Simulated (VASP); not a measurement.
# GaAs (P6_3mc) in VASP: notebook

The runs below take GaAs through single point, relaxation of cell and atoms, with PBEsol, RPBE.

Everything below comes from runs of VASP 6.6.1. Logs are shortened: lines on timing, memory, paths and dates and some standing lists are left out, and cuts for length are marked.

### Step 1. Starting point

Symmetry: P6_3mc, No. 186, hexagonal system. The conventional cell has a = 3.994 Å, b = 3.994 Å, c = 6.586 Å, α = 90.00°, β = 90.00°, γ = 120.00°. Ga (site symmetry 3m) is surrounded by 4 As at 2.45 to 2.46 Å. Around As (site symmetry 3m) lie 4 Ga at 2.45 to 2.46 Å.

Measurements of this composition are mostly on another form, of space group No. 216.

### Step 2. Single point, PBEsol

INCAR

```
SYSTEM = GaAs
PREC     = Accurate       ! precision mode
ENCUT    = 520            ! plane-wave cutoff, eV
EDIFF    = 1E-6           ! SCF threshold, eV
ISMEAR   = 0              ! smearing method
SIGMA    = 0.1            ! smearing width, eV
LREAL    = .False.        ! projectors in reciprocal space
LASPH    = .True.         ! aspherical terms in the spheres
NELM     = 100            ! most SCF steps
ALGO     = Normal         ! electronic algorithm
ISIF     = 2              ! what is computed and relaxed
LWAVE    = .False.        ! write WAVECAR
LCHARG   = .False.        ! write CHGCAR
GGA      = PS             ! functional
NBANDS   = 26             ! bands
```

KPOINTS

```
Automatic mesh
0
Gamma
  12 12 6
  0 0 0
```

POSCAR

```
GaAs
1.0
    3.9935904400      0.0000000000      0.0000000000
   -1.9967952200      3.4585507800      0.0000000000
    0.0000000000      0.0000000000      6.5861091900
Ga As
2 2
Direct
    0.3333333300      0.6666666700      0.9999841000
    0.6666666700      0.3333333300      0.4999841000
    0.3333333300      0.6666666700      0.3740159000
    0.6666666700      0.3333333300      0.8740159000
```

Potentials or basis: VASP PAW PBE potentials, release 64 (Ga_d, As).

On the command line:

```sh
cat potpaw_PBE.64/Ga_d/POTCAR potpaw_PBE.64/As/POTCAR > POTCAR
mpirun -np 1 vasp_std > vasp.out
```

OUTCAR:

```text
SYSTEM = GaAs
   PREC = Accurate
   ENCUT = 520
   EDIFF = 1E-6
   ISMEAR = 0
   LREAL = .False.
   LASPH = .True.
   NELM = 100
   ISIF = 2
   GGA = PS

 ion  position               nearest neighbor table
   1  0.333  0.667  1.000-   4 2.45   4 2.45   4 2.45   3 2.46
   2  0.667  0.333  0.500-   3 2.45   3 2.45   3 2.45   4 2.46
   3  0.333  0.667  0.374-   2 2.45   2 2.45   2 2.45   1 2.46
   4  0.667  0.333  0.874-   1 2.45   1 2.45   1 2.45   2 2.46

  LATTYP: Found a hexagonal cell.
 ALAT       =     3.9935904400
 C/A-ratio  =     1.6491699109

  Lattice vectors:

 A1 = (   3.9935904400,   0.0000000000,   0.0000000000)
 A2 = (  -1.9967952200,   3.4585507800,   0.0000000000)
 A3 = (   0.0000000000,   0.0000000000,   6.5861091900)

Analysis of symmetry for initial positions (statically):
=====================================================================
 Subroutine PRICEL returns:
 Original cell was already a primitive cell.

 Routine SETGRP: Setting up the symmetry group for a
 hexagonal supercell.

 Subroutine GETGRP returns: Found 12 space group operations
 (whereof  6 operations were pure point group operations)
 out of a pool of 24 trial point group operations.

The static configuration has the point symmetry C_3v.
 The point group associated with its full space group is C_6v.

Analysis of symmetry for dynamics (positions and initial velocities):
=====================================================================
 Subroutine PRICEL returns:
 Original cell was already a primitive cell.

 Routine SETGRP: Setting up the symmetry group for a
 hexagonal supercell.

 Subroutine GETGRP returns: Found 12 space group operations
 (whereof  6 operations were pure point group operations)
 out of a pool of 24 trial point group operations.

The dynamic configuration has the point symmetry C_3v.
 The point group associated with its full space group is C_6v.

 Subroutine INISYM returns: Found 12 space group operations
 (whereof  6 operations are pure point group operations),
 and found     1 'primitive' translations

----------------------------------------------------------------------------------------

                                     Primitive cell

  volume of cell :      90.9676

  direct lattice vectors                    reciprocal lattice vectors
     3.993590440  0.000000000  0.000000000     0.250401240  0.144569223  0.000000000
    -1.996795220  3.458550780  0.000000000     0.000000000  0.289138447  0.000000000
     0.000000000  0.000000000  6.586109190     0.000000000  0.000000000  0.151834713

  length of vectors
     3.993590440  3.993590446  6.586109190     0.289138447  0.289138447  0.151834713

  position of ions in fractional coordinates (direct lattice)
     0.333333330  0.666666670  0.999984100
     0.666666670  0.333333330  0.499984100
     0.333333330  0.666666670  0.374015900
     0.666666670  0.333333330  0.874015900

  ion indices of the primitive-cell ions
   primitive index   ion index
                 1           1
                 2           2
                 3           3
                 4           4

----------------------------------------------------------------------------------------

 KPOINTS: Automatic mesh

Automatic generation of k-mesh.
 Grid dimensions read from file:
 generate k-points for:   12   12    6

 Generating k-lattice:

  Cartesian coordinates                     Fractional coordinates (reciprocal lattice)
     0.020866770  0.012047435  0.000000000     0.083333333  0.000000000  0.000000000
     0.000000000  0.024094871  0.000000000     0.000000000  0.083333333  0.000000000
     0.000000000  0.000000000  0.025305786     0.000000000  0.000000000  0.166666667

  Length of vectors
     0.024094871  0.024094871  0.025305786

  Shift w.r.t. Gamma in fractional coordinates (k-lattice)
     0.000000000  0.000000000  0.000000000

 Subroutine IBZKPT returns following result:
 ===========================================

 Found     76 irreducible k-points:

 Following reciprocal coordinates:
            Coordinates               Weight
  0.000000  0.000000  0.000000      1.000000
  0.083333 -0.000000  0.000000      6.000000
  0.166667  0.000000  0.000000      6.000000
  0.250000  0.000000  0.000000      6.000000
  0.333333 -0.000000  0.000000      6.000000
  0.416667  0.000000  0.000000      6.000000
[... 16 lines left out ...]
  0.250000  0.000000  0.166667     12.000000
  0.333333 -0.000000  0.166667     12.000000
 [... further k-points ...]
   k-points           NKPTS =     76   k-points in BZ     NKDIM =     76   number of bands    NBANDS=     26
   number of dos      NEDOS =    301   number of ions     NIONS =      4
   total plane-waves  NPLWV =  45000
   dimension x,y,z NGX =    30 NGY =   30 NGZ =   50
   dimension x,y,z NGXF=    60 NGYF=   60 NGZF=  100
   ions per type =               2   2
   NGX,Y,Z   is equivalent  to a cutoff of  12.49, 12.49, 12.62 a.u.
[... 66 lines left out ...]
 Fermi energy:         4.0529922432

 k-point     1 :       0.0000    0.0000    0.0000
  band No.  band energies     occupation
      1     -11.1053      2.00000
      2     -11.0265      2.00000
      3     -11.0235      2.00000
      4     -11.0235      2.00000
      5     -11.0112      2.00000
      6     -11.0112      2.00000
[... 18 lines left out ...]
     25       9.1877      0.00000
     26      10.9091      0.00000

 k-point     2 :       0.0833   -0.0000    0.0000
  band No.  band energies     occupation
      1     -11.1075      2.00000
      2     -11.0302      2.00000
      3     -11.0246      2.00000
      4     -11.0219      2.00000
      5     -11.0091      2.00000
      6     -11.0091      2.00000
[... 18 lines left out ...]
     25       9.4704      0.00000
     26      11.0433      0.00000

 k-point     3 :       0.1667    0.0000    0.0000
  band No.  band energies     occupation
      1     -11.1134      2.00000
      2     -11.0469      2.00000
      3     -11.0205      2.00000
      4     -11.0177      2.00000
      5     -11.0036      2.00000
      6     -11.0035      2.00000
[... 18 lines left out ...]
     25      10.1943      0.00000
     26      10.2198      0.00000

 k-point     4 :       0.2500    0.0000    0.0000
  band No.  band energies     occupation
      1     -11.1213      2.00000
      2     -11.0683      2.00000
      3     -11.0154      2.00000
      4     -11.0127      2.00000
      5     -10.9963      2.00000
      6     -10.9958      2.00000
[... 18 lines left out ...]
     25      10.5920      0.00000
     26      11.2251      0.00000

 k-point     5 :       0.3333   -0.0000    0.0000
  band No.  band energies     occupation
      1     -11.1287      2.00000
      2     -11.0886      2.00000
      3     -11.0107      2.00000
      4     -11.0087      2.00000
      5     -10.9895      2.00000
      6     -10.9881      2.00000
[... 18 lines left out ...]
     25      11.0536      0.00000
     26      11.6445      0.00000

 k-point     6 :       0.4167    0.0000    0.0000
  band No.  band energies     occupation
      1     -11.1336      2.00000
      2     -11.1033      2.00000
      3     -11.0076      2.00000
      4     -11.0065      2.00000
      5     -10.9849      2.00000
      6     -10.9824      2.00000
[... 427 lines left out ...]
 k-point    21 :       0.0833   -0.0000    0.1667
  band No.  band energies     occupation
      1     -11.1028      2.00000
      2     -11.0372      2.00000
      3     -11.0223      2.00000
      4     -11.0212      2.00000
      5     -11.0101      2.00000
      6     -11.0101      2.00000
[... 18 lines left out ...]
     25       9.2795      0.00000
     26      11.2802      0.00000

 k-point    22 :       0.1667    0.0000    0.1667
  band No.  band energies     occupation
      1     -11.1093      2.00000
      2     -11.0521      2.00000
      3     -11.0189      2.00000
      4     -11.0168      2.00000
      5     -11.0046      2.00000
      6     -11.0046      2.00000
[... 18 lines left out ...]
     25      10.0153      0.00000
     26      10.6243      0.00000

 k-point    23 :       0.2500    0.0000    0.1667
  band No.  band energies     occupation
      1     -11.1178      2.00000
      2     -11.0719      2.00000
      3     -11.0141      2.00000
      4     -11.0116      2.00000
      5     -10.9974      2.00000
      6     -10.9972      2.00000
[... 18 lines left out ...]
     25      10.6560      0.00000
     26      11.0151      0.00000

 k-point    24 :       0.3333   -0.0000    0.1667
  band No.  band energies     occupation
      1     -11.1259      2.00000
      2     -11.0911      2.00000
      3     -11.0097      2.00000
      4     -11.0073      2.00000
      5     -10.9907      2.00000
      6     -10.9903      2.00000
[... 18 lines left out ...]
     25      11.2417      0.00000
     26      12.0522      0.00000

 [... further k-points ...]

------------------------ aborting loop because EDIFF is reached ----------------------------------------

  FORCE on cell =-STRESS in cart. coord.  units (eV):
  Direction    XX          YY          ZZ          XY          YZ          ZX
  --------------------------------------------------------------------------------------
  -------------------------------------------------------------------------------------
  Total       -0.0741999     -0.0741999     -0.1081624      0.0000000      0.0000000      0.0000000
  in kB       -1.3068546     -1.3068546     -1.9050236      0.0000000      0.0000000      0.0000000
  external PRESSURE =      -1.5062443 kB  Pullay stress =       0.0000000 kB

 VOLUME and BASIS-vectors are now :
 -----------------------------------------------------------------------------
  energy-cutoff  :      520.00
  volume of cell :       90.97
      direct lattice vectors                 reciprocal lattice vectors
     3.993590440  0.000000000  0.000000000     0.250401240  0.144569223  0.000000000
    -1.996795220  3.458550780  0.000000000     0.000000000  0.289138447  0.000000000
     0.000000000  0.000000000  6.586109190     0.000000000  0.000000000  0.151834713

 POSITION                                       TOTAL-FORCE (eV/Angst)
 -----------------------------------------------------------------------------------
     -0.00000      2.30570      6.58600         0.000000      0.000000      0.005217
      1.99680      1.15285      3.29295        -0.000000      0.000000      0.005217
     -0.00000      2.30570      2.46331         0.000000     -0.000000     -0.005217
      1.99680      1.15285      5.75636        -0.000000      0.000000     -0.005217
 -----------------------------------------------------------------------------------
    total drift:                               -0.000008      0.000005     -0.000060

  FREE ENERGIE OF THE ION-ELECTRON SYSTEM (eV)
  ---------------------------------------------------
  free  energy   TOTEN  =       -18.1415582269 eV

  energy  without entropy=      -18.1415554756  energy(sigma->0) =      -18.14155685
```

It took 69 s on 1 thread of Intel Xeon 6975P-C (Granite Rapids), shared host; peak memory 0.29 GiB.

Results:

```yaml
Free_energy: -18.1416 eV
Pressure: -0.2 GPa
Largest_force: 0.005 eV/Å
Band_gap_on_the_k_mesh: 0.41 eV, direct
```

Forces on the atoms (eV/Å):
```
Ga   0.000  0.000  0.005
Ga   0.000  0.000  0.005
As   0.000  0.000 -0.005
As   0.000  0.000 -0.005
```

Levels at points of the mesh, in eV from the valence-band top:
| k point | band 15 | band 16 | band 17 | band 18 | band 19 | band 20 | band 21 | band 22 |
| --- | --- | --- | --- | --- | --- | --- | --- | --- |
| (0.00, 0.00, 0.00) | -1.26 | -0.19 | 0.00 | 0.00 | 0.41 | 0.63 | 3.44 | 3.44 |
| (0.50, 0.00, 0.00) | -4.15 | -2.74 | -2.46 | -1.23 | 1.23 | 2.23 | 3.70 | 4.50 |
| (0.00, 0.00, 0.50) | -0.72 | -0.72 | -0.72 | -0.72 | 1.37 | 1.37 | 4.25 | 4.25 |
| (0.50, 0.00, 0.50) | -2.23 | -2.23 | -2.11 | -2.11 | 1.20 | 1.20 | 2.83 | 2.83 |

Caveat: the PAW data sets were made with another functional, which shifts forces and pressure a little.

### Step 3. Relaxation of cell and atoms, PBEsol

INCAR

```
SYSTEM = GaAs
PREC = Accurate
ENCUT = 580
EDIFF = 1E-7
ISMEAR = 0
SIGMA = 0.1
LREAL = .FALSE.
LASPH = .TRUE.
NELM = 100
ALGO = Normal
ISIF = 3
LWAVE = .FALSE.
LCHARG = .FALSE.
GGA = PS
IBRION = 2
NSW = 90
EDIFFG = -0.005
```

KPOINTS

```
regular mesh
0
G
  12 12 6
  0 0 0
```

POSCAR is that of step 2.

Potentials or basis: VASP PAW PBE potentials, release 64 (Ga, As).

On the command line:

```sh
cat potpaw_PBE.64/Ga/POTCAR potpaw_PBE.64/As/POTCAR > POTCAR
mpirun -np 1 vasp_std > vasp.out
```

Run time: 75 s. Hardware: 1 thread of Intel Xeon 6975P-C (Granite Rapids), shared host; peak memory 0.29 GiB.

It converged, with:

| Property | Result |
| --- | --- |
| Free energy | -18.1174 eV |
| Relaxed volume | 22.93 Å³/atom |
| Relaxed cell | a = 4.005 Å, b = 4.005 Å, c = 6.602 Å, α = 90.00°, β = 90.00°, γ = 120.00° |
| Space group after relaxing (to 0.05 Å) | P6_3mc (No. 186) |
| Energy gained by relaxing | 0.3 meV/atom |
| Ionic steps | 3 |
| Pressure after relaxing | 0.0 GPa |
| Band gap on the k mesh | 0.41 eV, direct |

Forces on the atoms (eV/Å):
```
Ga   0.000  0.000 -0.003
Ga   0.000  0.000 -0.003
As   0.000  0.000  0.003
As   0.000  0.000  0.003
```

The path:
```
step  energy change (eV)  largest force (eV/Å)  pressure (GPa)  volume (Å³)
   1              0.0000                0.0095            0.59        90.97
   2             -0.0011                0.0082           -0.27        92.07
   3             -0.0014                0.0026            0.01        91.71
```

Final structure:
```
Ga As
1.0
     4.00502    0.00000    0.00000
    -2.00251    3.46845    0.00000
     0.00000    0.00000    6.60218
Ga As
2 2
Cartesian
  0.0000 2.3123 0.0002
  2.0025 1.1561 3.3013
  0.0000 2.3123 2.4690
  2.0025 1.1561 5.7701
```

Levels at points of the mesh, in eV from the valence-band top:
```tsv
k point	band 5	band 6	band 7	band 8	band 9	band 10	band 11	band 12
(0.00, 0.00, 0.00)	-1.24	-0.19	0.00	0.00	0.41	0.65	3.47	3.47
(0.50, 0.00, 0.00)	-4.10	-2.70	-2.43	-1.21	1.25	2.24	3.72	4.52
(0.00, 0.00, 0.50)	-0.71	-0.71	-0.71	-0.71	1.38	1.38	4.28	4.28
(0.50, 0.00, 0.50)	-2.20	-2.20	-2.08	-2.08	1.22	1.22	2.86	2.86
```

Caveat: the PAW data sets were made with another functional, which shifts forces and pressure a little. A k mesh can miss the band edges.

### Step 4. Relaxation of cell and atoms, RPBE

INCAR, as its differences from that of step 3:

```diff
@@ -2,3 +2,3 @@
 PREC = Accurate
-ENCUT = 580
+ENCUT = 600
 EDIFF = 1E-7
@@ -13,3 +13,3 @@
 LCHARG = .FALSE.
-GGA = PS
+GGA = RP
 IBRION = 2
```

KPOINTS is that of step 3.

POSCAR is that of step 3.

Potentials or basis: VASP PAW PBE potentials, release 64 (Ga_d, As).

On the command line:

```sh
cat potpaw_PBE.64/Ga_d/POTCAR potpaw_PBE.64/As/POTCAR > POTCAR
mpirun -np 1 vasp_std > vasp.out
```

Run time: 5.5 min. Hardware: 1 thread of Intel Xeon 6975P-C (Granite Rapids), shared host; peak memory 0.35 GiB.

Results (log left out):

```
Free energy                            : -15.1548 eV
Relaxed volume                         : 24.49 Å³/atom
Relaxed cell                           : a = 4.094 Å, b = 4.094 Å, c = 6.748 Å, α = 90.00°, β = 90.00°, γ = 120.00°
Space group after relaxing (to 0.05 Å) : P6_3mc (No. 186)
Energy gained by relaxing              : 24.7 meV/atom
Ionic steps                            : 9
Pressure after relaxing                : 0.0 GPa
Band gap on the k mesh                 : 0.07 eV, direct
```

Step by step:
| step | energy change (eV) | largest force (eV/Å) | pressure (GPa) | volume (Å³) |
| --- | --- | --- | --- | --- |
| 1 | 0.0000 | 0.0153 | 4.85 | 90.97 |
| 2 | -0.0895 | 0.0269 | -1.21 | 100.34 |
| 3 | -0.0987 | 0.0191 | 0.01 | 97.96 |
| 4 | -0.0986 | 0.0198 | -0.08 | 98.10 |
| 5 | -0.0987 | 0.0043 | 0.02 | 97.93 |
| 6 | -0.0987 | 0.0066 | 0.01 | 97.95 |
| 7 | -0.0987 | 0.0048 | 0.04 | 97.94 |
| 8 | -0.0987 | 0.0060 | 0.03 | 97.94 |
| 9 | -0.0987 | 0.0006 | 0.00 | 97.97 |

Final structure:
```yaml
crystal:
  lattice:
    - [4.09440, 0.00000, 0.00000]
    - [-2.04720, 3.54585, 0.00000]
    - [0.00000, 0.00000, 6.74784]
  atoms:
    - { symbol: Ga, position: [0.33333, 0.66667, 0.99988] }
    - { symbol: Ga, position: [0.66667, 0.33333, 0.49988] }
    - { symbol: As, position: [0.33333, 0.66667, 0.37412] }
    - { symbol: As, position: [0.66667, 0.33333, 0.87412] }
```

Levels at points of the mesh, in eV from the valence-band top:
```
           k point  band 16  band 17  band 18  band 19  band 20  band 21
(0.00, 0.00, 0.00)    -0.17     0.00     0.00     0.07     0.63     3.52
(0.50, 0.00, 0.00)    -2.45    -2.13    -1.10     1.48     2.15     3.87
(0.00, 0.00, 0.50)    -0.64    -0.64    -0.64     1.29     1.29     4.29
(0.50, 0.00, 0.50)    -2.00    -1.88    -1.88     1.33     1.33     3.04
```

Caveat: the PAW data sets were made with another functional, which shifts forces and pressure a little.

### Step 5. Summary

```tsv
task	level	potentials or basis	cell	cutoff (eV)	gap on the mesh (eV)	pressure (GPa)	relaxed volume (Å³/atom)
single point	PBEsol	VASP PAW PBE potentials, release 64 (Ga_d, As)	as given	520	0.41	-0.2	-
relaxation of cell and atoms	PBEsol	VASP PAW PBE potentials, release 64 (Ga, As)	relaxed	580	0.41	0.0	22.93
relaxation of cell and atoms	RPBE	VASP PAW PBE potentials, release 64 (Ga_d, As)	relaxed	600	0.07	0.0	24.49
```

Alike in all rows: no spin polarisation; k mesh 12 × 12 × 6; smearing gaussian 0.1 eV.

Caveats: the PAW data sets were made with another functional, which shifts forces and pressure a little.

Total energies depend on the potentials used, so only differences within one code and one set of settings carry meaning.
